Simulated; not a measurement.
**La3In (antiAuCu3): zero-pressure volume and bulk modulus with BLYP + D3(BJ)**

What volume and stiffness does BLYP + D3(BJ) give for La3In (antiAuCu3)?

Method: DFT BLYP + D3(BJ), scalar-relativistic, plane waves, PAW.

**Measured values to compare with.**

“Interstitial anionic electrons involved superconductivity and T-linear resistivity behavior in electride La3In”, 2024, arxiv:2410.10443 reports, for a powder of La3In: lattice constant a 5.0785 ± 0.0003 Å.

The results are compared with them further down.

## 1. The structure to begin with

Symmetry: Pm-3m, No. 221, cubic system. The conventional cell has a = 5.085 Å, b = 5.085 Å, c = 5.085 Å, α = 90.00°, β = 90.00°, γ = 90.00°. La (site symmetry 4/mmm) has 8 La at 3.60 Å and 4 In at 3.60 Å as nearest neighbours. Around In (site symmetry m-3m) lie 12 La at 3.60 Å.

As a file:

```
La In
1.0
     5.08540    0.00000    0.00000
     0.00000    5.08540    0.00000
     0.00000    0.00000    5.08540
La In
3 1
Direct
  0.00000 0.50000 0.50000
  0.50000 0.50000 0.00000
  0.50000 0.00000 0.50000
  0.00000 0.00000 0.00000
```

An earlier run on this cell at PBE gave -0.32 GPa at 32.879 Å³/atom (6×6×6 mesh), no gap.

## 2. At the given cell

The input, input.yaml:

```yaml
crystal:
  lattice:
    - [5.085402317, 0.0, 0.0]
    - [0.0, 5.085402317, 0.0]
    - [0.0, 0.0, 5.085402317]
  atoms:
    - { symbol: La, position: [0.0, 0.5, 0.5] }
    - { symbol: La, position: [0.5, 0.5, 0.0] }
    - { symbol: La, position: [0.5, 0.0, 0.5] }
    - { symbol: In, position: [0.0, 0.0, 0.0] }
basis:
  ecutwfc: 420
  ecutrho_ratio: 4
kpoints:
  mp_grid: { grid: [6, 6, 6] }
hamiltonian:
  xc: blyp
  dispersion: d3bj
scf:
  occupations: { method: gaussian, width: 0.05 }
output:
  forces: true
  stress: true
  eigenvalues: true
```

On the command line:

```console
$ dft run input.yaml --threads 4 --pin off --max-ram 6144MiB --backend cpu --events-out ev --progress --plain --runs-dir out
```

What it wrote (excerpt; [...] marks lines left out):

```text
Warning: RAYON_NUM_THREADS=4 ignored (pool sized by the plan → 4); use --threads N
[...]
Pseudopotentials: kind: paw
Pseudopotential: La, paw, valence charge 11, recommended cutoff 420 eV (normal), La.paw
Pseudopotential: In, paw, valence charge 13, recommended cutoff 420 eV (normal), In.paw
Functional definition: BLYP
[...]
Crystal: 4 atoms, lattice volume = 131.515 Å³
Basis set: ecut = 420 eV, 2553 PW (Γ), exchange–correlation on 72×72×72 points (8 copies of the dense FFT grid, shifted against one another)
Bands: 28, of which v1, the nominal top of the filled ones, is band 23 counted from 1 (22 counted from 0)
Symmetry: 48 space group operations
Space group: Pm-3m (ITA 221), of the structure as read, at distance tolerance 5.1e-5 Å
k-points: 20 of 216
[...]
SCF iter   1: F=—  HF=-24425.900431 eV  |F-HF|=—  |Δ(HF+E_count)|=         —  Δρ=7.01e-3  dr2=1.20e-1  ethr=1.77e-3  ⟨swp⟩=5.2  Hψ=2496  notcnv=0
[...]
SCF iter   7: F=-24425.877382 eV  HF=-24425.877382 eV  |F-HF|=3.19e-8  |Δ(HF+E_count)|=   1.31e-6  Δρ=6.16e-6  dr2=3.23e-8  ethr=2.17e-10  ⟨swp⟩=8.2  Hψ=3266  notcnv=0
[...]
SCF converged after 7 iterations
Free energy (F): -24425.877382 eV
[...]
E sigma→0 (E₀):  -24425.873513 eV
Entropy (-TS):   -0.007738 eV (-1.935 meV/atom)
Fermi energy:    11.843021 eV
[...]
--- Forces (eV/Å), atoms counted from 1 ---
  atom   1  La     0.00000000     0.00000000     0.00000000
  atom   2  La     0.00000000     0.00000000     0.00000000
  atom   3  La     0.00000000    -0.00000000     0.00000000
  atom   4  In    -0.00000000     0.00000000     0.00000000
[...]
--- Stress (GPa, compression-positive) ---
       -2.879917       0.000000       0.000000
        0.000000      -2.879917       0.000000
        0.000000       0.000000      -2.879917
  P = ⅓ Tr σ = -2.8799 GPa (-28.799 kbar)
--- Band table (eV; the first three rows and the last of 20) ---
[...]
```

Run time: 1.5 s. Hardware: 4 threads of Arm Neoverse V2, shared host; peak memory 0.51 GiB.

Read off: volume 32.879 Å³/atom, pressure -2.88 GPa, metallic.

## 3. Stepping to 32.248 Å³/atom

Changes to input.yaml since step 2:

```diff
@@ -2,5 +2,5 @@
   lattice:
-    - [5.085402317, 0.0, 0.0]
-    - [0.0, 5.085402317, 0.0]
-    - [0.0, 0.0, 5.085402317]
+    - [5.0526461475, 0.0, 0.0]
+    - [0.0, 5.0526461475, 0.0]
+    - [0.0, 0.0, 5.0526461475]
   atoms:
```

On the command line:

```console
$ dft run input.yaml --threads 4 --pin off --max-ram 6144MiB --backend cpu --events-out ev --progress --plain --runs-dir out
```

What it wrote (excerpt; [...] marks lines left out):

```text
Warning: RAYON_NUM_THREADS=4 ignored (pool sized by the plan → 4); use --threads N
[...]
[... 4 set-up lines as earlier in the session ...]
[...]
Crystal: 4 atoms, lattice volume = 128.990 Å³
Basis set: ecut = 420 eV, 2517 PW (Γ), exchange–correlation on 72×72×72 points (8 copies of the dense FFT grid, shifted against one another)
Bands: 28, of which v1, the nominal top of the filled ones, is band 23 counted from 1 (22 counted from 0)
[... 2 set-up lines as earlier in the session ...]
k-points: 20 of 216
[...]
SCF iter   1: F=—  HF=-24425.941798 eV  |F-HF|=—  |Δ(HF+E_count)|=         —  Δρ=7.16e-3  dr2=1.22e-1  ethr=1.77e-3  ⟨swp⟩=5.2  Hψ=2499  notcnv=0
[...]
SCF iter   7: F=-24425.917612 eV  HF=-24425.917612 eV  |F-HF|=2.30e-8  |Δ(HF+E_count)|=   6.67e-7  Δρ=6.37e-6  dr2=3.08e-8  ethr=2.17e-10  ⟨swp⟩=9.6  Hψ=2922  notcnv=0
[...]
SCF converged after 7 iterations
Free energy (F): -24425.917612 eV
[...]
E sigma→0 (E₀):  -24425.913990 eV
Entropy (-TS):   -0.007245 eV (-1.811 meV/atom)
Fermi energy:    12.100687 eV
[...]
--- Forces (eV/Å), atoms counted from 1 ---
  atom   1  La     0.00000000    -0.00000000    -0.00000000
  atom   2  La     0.00000000     0.00000000     0.00000000
  atom   3  La     0.00000000    -0.00000000     0.00000000
  atom   4  In    -0.00000000     0.00000000     0.00000000
[...]
--- Stress (GPa, compression-positive) ---
       -2.210487      -0.000000       0.000000
        0.000000      -2.210487       0.000000
        0.000000       0.000000      -2.210487
  P = ⅓ Tr σ = -2.2105 GPa (-22.105 kbar)
--- Band table (eV; the first three rows and the last of 20) ---
[...]
```

Run time: 1.4 s. Hardware: 4 threads of Arm Neoverse V2, shared host; peak memory 0.51 GiB.

This gives: volume 32.248 Å³/atom, pressure -2.21 GPa, no gap.

## 4. Stepping to 30.548 Å³/atom

Changes to input.yaml since step 3:

```diff
@@ -2,5 +2,5 @@
   lattice:
-    - [5.0526461475, 0.0, 0.0]
-    - [0.0, 5.0526461475, 0.0]
-    - [0.0, 0.0, 5.0526461475]
+    - [4.9622854716, 0.0, 0.0]
+    - [0.0, 4.9622854716, 0.0]
+    - [0.0, 0.0, 4.9622854716]
   atoms:
```

On the command line:

```console
$ dft run input.yaml --threads 4 --pin off --max-ram 6144MiB --backend cpu --events-out ev --progress --plain --runs-dir out
```

What it wrote (excerpt; [...] marks lines left out):

```text
Warning: RAYON_NUM_THREADS=4 ignored (pool sized by the plan → 4); use --threads N
[...]
[... 4 set-up lines as earlier in the session ...]
[...]
Crystal: 4 atoms, lattice volume = 122.193 Å³
Basis set: ecut = 420 eV, 2373 PW (Γ), exchange–correlation on 72×72×72 points (8 copies of the dense FFT grid, shifted against one another)
Bands: 28, of which v1, the nominal top of the filled ones, is band 23 counted from 1 (22 counted from 0)
[... 1 set-up line as earlier in the session ...]
Space group: Pm-3m (ITA 221), of the structure as read, at distance tolerance 5.0e-5 Å
k-points: 20 of 216
[...]
SCF iter   1: F=—  HF=-24425.993789 eV  |F-HF|=—  |Δ(HF+E_count)|=         —  Δρ=7.48e-3  dr2=1.23e-1  ethr=1.77e-3  ⟨swp⟩=5.2  Hψ=2556  notcnv=0
[...]
SCF iter   7: F=-24425.966566 eV  HF=-24425.966566 eV  |F-HF|=1.25e-8  |Δ(HF+E_count)|=   1.11e-7  Δρ=3.77e-6  dr2=1.50e-8  ethr=2.17e-10  ⟨swp⟩=9.6  Hψ=2776  notcnv=0
[...]
SCF converged after 7 iterations
Free energy (F): -24425.966566 eV
[...]
E sigma→0 (E₀):  -24425.963220 eV
Entropy (-TS):   -0.006693 eV (-1.673 meV/atom)
Fermi energy:    12.842480 eV
[...]
--- Forces (eV/Å), atoms counted from 1 ---
  atom   1  La     0.00000000     0.00000000     0.00000000
  atom   2  La     0.00000000    -0.00000000    -0.00000000
  atom   3  La     0.00000000    -0.00000000     0.00000000
  atom   4  In    -0.00000000     0.00000000    -0.00000000
[...]
--- Stress (GPa, compression-positive) ---
        0.009192      -0.000000       0.000000
       -0.000000       0.009192       0.000000
       -0.000000       0.000000       0.009192
  P = ⅓ Tr σ = 0.0092 GPa (0.092 kbar)
--- Band table (eV; the first three rows and the last of 20) ---
[...]
```

It took 1.4 s on 4 threads of Arm Neoverse V2, shared host; peak memory 0.5 GiB.

This gives: volume 30.548 Å³/atom, pressure 0.01 GPa, a metal on this mesh.

## 5. Volume × 0.98 of the new zero

Changes to input.yaml since step 4:

```diff
@@ -2,5 +2,5 @@
   lattice:
-    - [4.9622854716, 0.0, 0.0]
-    - [0.0, 4.9622854716, 0.0]
-    - [0.0, 0.0, 4.9622854716]
+    - [4.9289805388, 0.0, 0.0]
+    - [0.0, 4.9289805388, 0.0]
+    - [0.0, 0.0, 4.9289805388]
   atoms:
```

On the command line:

```console
$ dft run input.yaml --threads 4 --pin off --max-ram 6144MiB --backend cpu --events-out ev --progress --plain --runs-dir out
```

What it wrote (excerpt; [...] marks lines left out):

```text
Warning: RAYON_NUM_THREADS=4 ignored (pool sized by the plan → 4); use --threads N
[...]
[... 4 set-up lines as earlier in the session ...]
[...]
Crystal: 4 atoms, lattice volume = 119.749 Å³
Basis set: ecut = 420 eV, 2325 PW (Γ), exchange–correlation on 72×72×72 points (8 copies of the dense FFT grid, shifted against one another)
Bands: 28, of which v1, the nominal top of the filled ones, is band 23 counted from 1 (22 counted from 0)
[... 1 set-up line as earlier in the session ...]
Space group: Pm-3m (ITA 221), of the structure as read, at distance tolerance 4.9e-5 Å
k-points: 20 of 216
[...]
SCF iter   1: F=—  HF=-24425.986819 eV  |F-HF|=—  |Δ(HF+E_count)|=         —  Δρ=7.59e-3  dr2=1.23e-1  ethr=1.77e-3  ⟨swp⟩=5.1  Hψ=2587  notcnv=0
[...]
SCF iter   7: F=-24425.959195 eV  HF=-24425.959195 eV  |F-HF|=1.93e-8  |Δ(HF+E_count)|=   2.07e-7  Δρ=3.61e-6  dr2=1.38e-8  ethr=2.17e-10  ⟨swp⟩=9.3  Hψ=2755  notcnv=0
[...]
SCF converged after 7 iterations
Free energy (F): -24425.959195 eV
[...]
E sigma→0 (E₀):  -24425.955934 eV
Entropy (-TS):   -0.006523 eV (-1.631 meV/atom)
Fermi energy:    13.129853 eV
[...]
--- Forces (eV/Å), atoms counted from 1 ---
  atom   1  La     0.00000000    -0.00000000    -0.00000000
  atom   2  La     0.00000000    -0.00000000     0.00000000
  atom   3  La     0.00000000    -0.00000000    -0.00000000
  atom   4  In     0.00000000    -0.00000000     0.00000000
[...]
--- Stress (GPa, compression-positive) ---
        0.973493       0.000000       0.000000
        0.000000       0.973493       0.000000
        0.000000       0.000000       0.973493
  P = ⅓ Tr σ = 0.9735 GPa (9.735 kbar)
--- Band table (eV; the first three rows and the last of 20) ---
[...]
```

It took 1.4 s on 4 threads of Arm Neoverse V2, shared host; peak memory 0.5 GiB.

Result: volume 29.937 Å³/atom, pressure 0.97 GPa, no gap.

## 6. Volume × 1.02 of the new zero

Changes to input.yaml since step 5:

```diff
@@ -2,5 +2,5 @@
   lattice:
-    - [4.9289805388, 0.0, 0.0]
-    - [0.0, 4.9289805388, 0.0]
-    - [0.0, 0.0, 4.9289805388]
+    - [4.995149247, 0.0, 0.0]
+    - [0.0, 4.995149247, 0.0]
+    - [0.0, 0.0, 4.995149247]
   atoms:
```

On the command line:

```console
$ dft run input.yaml --threads 4 --pin off --max-ram 6144MiB --backend cpu --events-out ev --progress --plain --runs-dir out
```

What it wrote (excerpt; [...] marks lines left out):

```text
Warning: RAYON_NUM_THREADS=4 ignored (pool sized by the plan → 4); use --threads N
[...]
[... 4 set-up lines as earlier in the session ...]
[...]
Crystal: 4 atoms, lattice volume = 124.637 Å³
Basis set: ecut = 420 eV, 2469 PW (Γ), exchange–correlation on 72×72×72 points (8 copies of the dense FFT grid, shifted against one another)
Bands: 28, of which v1, the nominal top of the filled ones, is band 23 counted from 1 (22 counted from 0)
[... 2 set-up lines as earlier in the session ...]
k-points: 20 of 216
[...]
SCF iter   1: F=—  HF=-24425.985712 eV  |F-HF|=—  |Δ(HF+E_count)|=         —  Δρ=7.37e-3  dr2=1.23e-1  ethr=1.77e-3  ⟨swp⟩=5.2  Hψ=2572  notcnv=0
[...]
SCF iter   7: F=-24425.959938 eV  HF=-24425.959938 eV  |F-HF|=1.36e-8  |Δ(HF+E_count)|=   1.69e-7  Δρ=3.94e-6  dr2=1.73e-8  ethr=2.17e-10  ⟨swp⟩=9.6  Hψ=2787  notcnv=0
[...]
SCF converged after 7 iterations
Free energy (F): -24425.959938 eV
[...]
E sigma→0 (E₀):  -24425.956507 eV
Entropy (-TS):   -0.006861 eV (-1.715 meV/atom)
Fermi energy:    12.566695 eV
[...]
--- Forces (eV/Å), atoms counted from 1 ---
  atom   1  La     0.00000000    -0.00000000    -0.00000000
  atom   2  La     0.00000000     0.00000000     0.00000000
  atom   3  La     0.00000000    -0.00000000     0.00000000
  atom   4  In    -0.00000000    -0.00000000     0.00000000
[...]
--- Stress (GPa, compression-positive) ---
       -0.862977       0.000000      -0.000000
        0.000000      -0.862977       0.000000
        0.000000       0.000000      -0.862977
  P = ⅓ Tr σ = -0.8630 GPa (-8.630 kbar)
--- Band table (eV; the first three rows and the last of 20) ---
[...]
```

It took 1.4 s on 4 threads of Arm Neoverse V2, shared host; peak memory 0.5 GiB.

Read off: volume 31.159 Å³/atom, pressure -0.86 GPa, metallic.

## 7. Volume × 0.96 of the new zero

Changes to input.yaml since step 6:

```diff
@@ -2,5 +2,5 @@
   lattice:
-    - [4.995149247, 0.0, 0.0]
-    - [0.0, 4.995149247, 0.0]
-    - [0.0, 0.0, 4.995149247]
+    - [4.8952193385, 0.0, 0.0]
+    - [0.0, 4.8952193385, 0.0]
+    - [0.0, 0.0, 4.8952193385]
   atoms:
```

On the command line:

```console
$ dft run input.yaml --threads 4 --pin off --max-ram 6144MiB --backend cpu --events-out ev --progress --plain --runs-dir out
```

What it wrote (excerpt; [...] marks lines left out):

```text
Warning: RAYON_NUM_THREADS=4 ignored (pool sized by the plan → 4); use --threads N
[...]
[... 4 set-up lines as earlier in the session ...]
[...]
Crystal: 4 atoms, lattice volume = 117.305 Å³
Basis set: ecut = 420 eV, 2301 PW (Γ), exchange–correlation on 72×72×72 points (8 copies of the dense FFT grid, shifted against one another)
Bands: 28, of which v1, the nominal top of the filled ones, is band 23 counted from 1 (22 counted from 0)
[... 2 set-up lines as earlier in the session ...]
k-points: 20 of 216
[...]
SCF iter   1: F=—  HF=-24425.964803 eV  |F-HF|=—  |Δ(HF+E_count)|=         —  Δρ=7.69e-3  dr2=1.22e-1  ethr=1.77e-3  ⟨swp⟩=5.0  Hψ=2507  notcnv=0
[...]
SCF iter   7: F=-24425.936357 eV  HF=-24425.936357 eV  |F-HF|=1.74e-8  |Δ(HF+E_count)|=   7.17e-7  Δρ=3.77e-6  dr2=1.60e-8  ethr=2.17e-10  ⟨swp⟩=9.8  Hψ=2940  notcnv=0
[...]
SCF converged after 7 iterations
Free energy (F): -24425.936357 eV
[...]
E sigma→0 (E₀):  -24425.933168 eV
Entropy (-TS):   -0.006377 eV (-1.594 meV/atom)
Fermi energy:    13.430028 eV
[...]
--- Forces (eV/Å), atoms counted from 1 ---
  atom   1  La     0.00000000    -0.00000000    -0.00000000
  atom   2  La    -0.00000000     0.00000000     0.00000000
  atom   3  La     0.00000000    -0.00000000     0.00000000
  atom   4  In    -0.00000000     0.00000000    -0.00000000
[...]
--- Stress (GPa, compression-positive) ---
        2.037172      -0.000000       0.000000
       -0.000000       2.037172       0.000000
        0.000000       0.000000       2.037172
  P = ⅓ Tr σ = 2.0372 GPa (20.372 kbar)
--- Band table (eV; the first three rows and the last of 20) ---
[...]
```

Wall time 1.3 s (4 threads of Arm Neoverse V2, shared host); peak memory 0.49 GiB.

This gives: volume 29.326 Å³/atom, pressure 2.04 GPa, no gap.

## 8. Volume × 1.04 of the new zero

Changes to input.yaml since step 7:

```diff
@@ -2,5 +2,5 @@
   lattice:
-    - [4.8952193385, 0.0, 0.0]
-    - [0.0, 4.8952193385, 0.0]
-    - [0.0, 0.0, 4.8952193385]
+    - [5.02758619, 0.0, 0.0]
+    - [0.0, 5.02758619, 0.0]
+    - [0.0, 0.0, 5.02758619]
   atoms:
```

On the command line:

```console
$ dft run input.yaml --threads 4 --pin off --max-ram 6144MiB --backend cpu --events-out ev --progress --plain --runs-dir out
```

What it wrote (excerpt; [...] marks lines left out):

```text
Warning: RAYON_NUM_THREADS=4 ignored (pool sized by the plan → 4); use --threads N
[...]
[... 4 set-up lines as earlier in the session ...]
[...]
Crystal: 4 atoms, lattice volume = 127.080 Å³
Basis set: ecut = 420 eV, 2517 PW (Γ), exchange–correlation on 72×72×72 points (8 copies of the dense FFT grid, shifted against one another)
Bands: 28, of which v1, the nominal top of the filled ones, is band 23 counted from 1 (22 counted from 0)
[... 2 set-up lines as earlier in the session ...]
k-points: 20 of 216
[...]
SCF iter   1: F=—  HF=-24425.965773 eV  |F-HF|=—  |Δ(HF+E_count)|=         —  Δρ=7.25e-3  dr2=1.23e-1  ethr=1.77e-3  ⟨swp⟩=5.2  Hψ=2505  notcnv=0
[...]
SCF iter   7: F=-24425.940667 eV  HF=-24425.940667 eV  |F-HF|=1.78e-8  |Δ(HF+E_count)|=   2.69e-7  Δρ=3.67e-6  dr2=1.71e-8  ethr=2.17e-10  ⟨swp⟩=10.0  Hψ=2880  notcnv=0
[...]
SCF converged after 7 iterations
Free energy (F): -24425.940667 eV
[...]
E sigma→0 (E₀):  -24425.937150 eV
Entropy (-TS):   -0.007033 eV (-1.758 meV/atom)
Fermi energy:    12.301420 eV
[...]
--- Forces (eV/Å), atoms counted from 1 ---
  atom   1  La     0.00000000     0.00000000     0.00000000
  atom   2  La     0.00000000     0.00000000     0.00000000
  atom   3  La     0.00000000    -0.00000000    -0.00000000
  atom   4  In    -0.00000000     0.00000000    -0.00000000
[...]
--- Stress (GPa, compression-positive) ---
       -1.650427       0.000000       0.000000
       -0.000000      -1.650427       0.000000
       -0.000000       0.000000      -1.650427
  P = ⅓ Tr σ = -1.6504 GPa (-16.504 kbar)
--- Band table (eV; the first three rows and the last of 20) ---
[...]
```

Run time: 1.4 s. Hardware: 4 threads of Arm Neoverse V2, shared host; peak memory 0.51 GiB.

This gives: volume 31.770 Å³/atom, pressure -1.65 GPa, no gap.

## 9. Energy and pressure against volume

Energies have the smearing extrapolated to zero and count from the lowest point.

```
volume (Å³/atom)  energy (meV/atom)  pressure (GPa)
          29.326               7.51            2.04
          29.937               1.82            0.97
          30.548               0.00            0.01
          31.159               1.68           -0.86
          31.770               6.52           -1.65
```

volume (Å³/atom), energy (meV/atom) and a bar:
```
    29.33        7.5 ##############################
    29.94        1.8 #######
    30.55        0.0 
    31.16        1.7 #######
    31.77        6.5 ##########################
```

## 10. What came out

```
         quantity           value
               V0  30.550 Å³/atom
               B0          46 GPa
  gap on the mesh    none (metal)
dispersion energy  -1119 meV/atom
      time in all           9.9 s
```

BLYP + D3(BJ) puts the minimum at 30.55 Å³/atom, -7.1 % from the cell given, which stood at -0.3 GPa under PBE, with a bulk modulus of 46 GPa. A measured lattice constant a of La3In is 5.0785 Å (powder; “Interstitial anionic electrons involved superconductivity and T-linear resistivity behavior in electride La3In”, 2024, arxiv:2410.10443); the calculated 4.962 Å misses it by -2.3 %. The calculation is for 0 K without zero-point motion. The PAW datasets were made for PBE.
